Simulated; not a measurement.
Energy ranking of Bi2Rh structures

All numbers below come from DFT PBE, scalar-relativistic, plane waves, PAW. Settings: cutoff 420 eV, Γ-centred meshes no coarser than 0.19 Å⁻¹ for metals and 0.3 Å⁻¹ for insulators (2π included), Gaussian smearing.

All energies are static (0 K, no zero-point motion). Only the structures computed here compete, so a lower one can exist. For metals, differences of a few meV/atom aren't resolved. Spin–orbit coupling is left out. No run is spin-polarised.

```csv
#,started from,space group,atoms,V (Å³/atom),ΔE (meV/atom),gap on mesh (eV)
1,database cell,P2_1/c (No. 14),12,25.4,0,0.00
2,sites of a reported TbCd2 cell,P6/mmm (No. 191),3,25.1,779,0.00
```

The lowest structure: Space group P2_1/c (No. 14), monoclinic, a = 7.017 Å, b = 6.913 Å, c = 7.065 Å, β = 117.3°. Around Bi on Wyckoff site e (4 atoms of the primitive cell) lie 3 Rh at 2.71–2.74 Å and 1 Bi at 3.11 Å; Bi on Wyckoff site e (4 atoms of the primitive cell) has 3 Rh at 2.78–2.82 Å and 1 Bi at 3.11 Å; Rh is coordinated by 6 Bi at 2.71–2.82 Å and 1 Rh at 3.22 Å. Its energy against the elements is -0.18 eV/atom. The zero of energy is the lowest elemental structures computed at the same level; no fitted shifts are applied.

Space group P2_1/c (No. 14). a = 7.017 Å, b = 6.913 Å, c = 7.065 Å, α = 90.00°, β = 117.26°, γ = 90.00°
```csv
atom,site,symmetry,x,y,z
Bi,4e,1,0.3473,0.3581,0.1734
Bi,4e,1,0.1450,0.6419,0.3730
Rh,4e,1,0.2728,0.9987,0.2879
```

The second: Space group P6/mmm (No. 191), hexagonal, a = 5.224 Å, c = 3.191 Å. Bi has 5 Bi at 3.02–3.19 Å and 6 Rh at 3.41 Å; Rh is coordinated by 2 Rh at 3.19 Å and 12 Bi at 3.41 Å.

Cost: 6 of the runs behind this took 2.7 to 97 s of wall time each (median 28 s), on 1 to 4 threads of Intel Xeon 6975P-C (Granite Rapids), where recorded. Launch command of the longest: `dft run input.yaml --threads 4 --pin off --max-ram 10240MiB --backend cpu --events-out ev --progress --plain --runs-dir out`. Some hosts were shared, and the program was a development build.
